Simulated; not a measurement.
NbB2 under changes of volume

One of the cells (9.089 Å³/atom); the others are scaled copies at fixed shape and fractional positions:

```xyz
3
Lattice="3.0860 0.0000 0.0000 -1.5430 2.6726 0.0000 0.0000 0.0000 3.3060" Properties=species:S:1:pos:R:3 pbc="T T T"
Nb    0.0000    0.0000    0.0000
B     1.5430    0.8909    1.6530
B     0.0000    1.7817    1.6530
```

```yaml
Program: an electronic-structure code
Functional: PBEsol
Potentials_or_basis: built-in PAW
Cutoff: "420 eV (not typed: the program's choice for these potentials)"
k_mesh: 10 × 10 × 8
Occupations: fermi-dirac, width 0.05 eV
Spin: no spin polarisation
```

```csv
volume (Å³/atom),energy over the lowest point (meV/atom),pressure (GPa)
8.543,?,?
8.725,15.77,13.9
8.907,4.07,6.9
9.089,0.00,0.5
9.271,2.84,-5.3
9.452,11.92,-10.6
9.634,26.66,-15.3
```

What does the run at 8.543 Å³/atom give?

Energy over the lowest point 35.88 meV/atom; pressure 21.7 GPa.

Worked out: A Birch-Murnaghan fit of order 3 (a polynomial in V^(-2/3)) to the other rows has its minimum at 9.10 Å³/atom with B0 = V·E''(V) = 302 GPa and B' = 4.0 at fixed shape and positions, which overstates the stiffness. It gives 35.93 meV/atom at 8.543 Å³/atom, against the run's 35.88, and -dE/dV = 21.7 GPa, against 21.7.

Energies are extrapolated to zero smearing.

Caveats: the PAW data sets come from PBE, with cores solved anew for the run's functional, which leaves a small shift of forces and pressure.

Run times: 7 timed runs behind this (PBEsol single point; inputs of 3 atoms) took 3 to 5.8 s of wall time each (median 4.1 s), on one thread of Intel Xeon at 2.3 GHz. Launch command: `dft run input.yaml --threads 1 --pin off --max-ram 3584MiB --backend cpu --events-out ev --progress --plain --runs-dir out`. The hosts were shared, so the times are rough. The program was a development build.
